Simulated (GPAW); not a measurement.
PbO (Litharge):

```
Pb O
1.0
     3.99000    0.00000    0.00000
     0.00000    3.99000    0.00000
     0.00000    0.00000    5.01000
Pb O
2 2
Direct
  0.50000 0.00000 0.76000
  0.00000 0.50000 0.24000
  0.50000 0.50000 0.00000
  0.00000 0.00000 0.00000
```

Base run:

- Program: GPAW 26.7.0
- Functional: r2SCAN
- Potentials or basis: GPAW PAW data sets (gpaw-data 1.2.1)
- Cutoff: 800 eV
- Basis: pw
- k mesh: 5 × 5 × 4
- Occupations: fermi-dirac, width 0.05 eV
- Spin: no spin polarisation

Its results: pressure -0.7 GPa; largest force 0.408 eV/Å.

**Question.** The run is repeated on the same cell with these changes: functional from r2SCAN to PBEsol; potentials or basis from GPAW PAW data sets (gpaw-data 1.2.1) to PAW data sets generated in the run's folder for this functional. What comes out?

**Answer.** Pressure -1.6 GPa; largest force 0.396 eV/Å.

Caveats: the PAW data sets were made with another functional, which shifts forces and pressure a little (some runs).

Wall-clock times with 4 atoms in the input: PBEsol band structure, 3.5 min; r2SCAN band structure, 9.8 min. They ran on one thread of Arm Neoverse V2. The times give a sense of scale, and aren't a controlled comparison. The hosts were shared with other jobs.
